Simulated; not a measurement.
# AlCu3: a faulty run and its cure

Someone meant to compute AlCu3 with PBE, plane waves and PAW and wrote this input.

```yaml
crystal:
  lattice:
    - [4.1725144, 0.0, 0.0]
    - [0.0, 5.10701746, 0.0]
    - [0.0, 0.0, 4.51171531]
  atoms:
    - { symbol: Al, position: [0.0, 0.0, 0.66111] }
    - { symbol: Al, position: [0.5, 0.5, 0.33889] }
    - { symbol: Cu, position: [0.0, 0.5, 0.66267495] }
    - { symbol: Cu, position: [0.5, 0.0, 0.33732505] }
    - { symbol: Cu, position: [0.0, 0.25094031, 0.16006468] }
    - { symbol: Cu, position: [0.0, 0.74905969, 0.16006468] }
    - { symbol: Cu, position: [0.5, 0.24905969, 0.83993532] }
    - { symbol: Cu, position: [0.5, 0.75094031, 0.83993532] }
basis:
  ecutwfc: 420
kpoints:
  mp_grid: { grid: [8, 8, 8] }
hamiltonian:
  xc: pbe
  hubbard: { sites: [{ species: Al, l: f, u_eff: 4.0 }] }
scf:
  occupations: { method: gaussian, width: 0.1 }
output:
  forces: true
  stress: true
  eigenvalues: true
```

Command:

```bash
dft run input.yaml --threads 2 --pin off --max-ram 5120MiB --backend cpu --events-out ev --progress --plain --runs-dir out
```

The program printed:

```text
Error: inconsistent input (hamiltonian.hubbard.sites[].l, hamiltonian.hubbard.sites[].shell): the file of Al doesn't list 4f, and it can't be added: PBE doesn't bind the shell 4f of the free atom, whose level lies at +1.02 eV. Type an atom or ion with it (hamiltonian.pseudopotentials.projection_atoms), take another file or name another shell
```

Problem. Why did this happen?

Solution. The fault is a Hubbard U on a shell that the atom lacks. The term needs an orbital to project on. The cure is the entry removed.

The change to the input:

```diff
 hamiltonian:
-  hubbard: { sites: [{ species: Al, l: f, u_eff: 4.0 }] }
```

Result of the mended run: a pressure of 5.79 GPa, a largest force of 0.060 eV/Å, no gap.

The mended run took 44 s on 2 threads of AMD EPYC (Zen 3), with other jobs on the host, peak memory 0.83 GiB.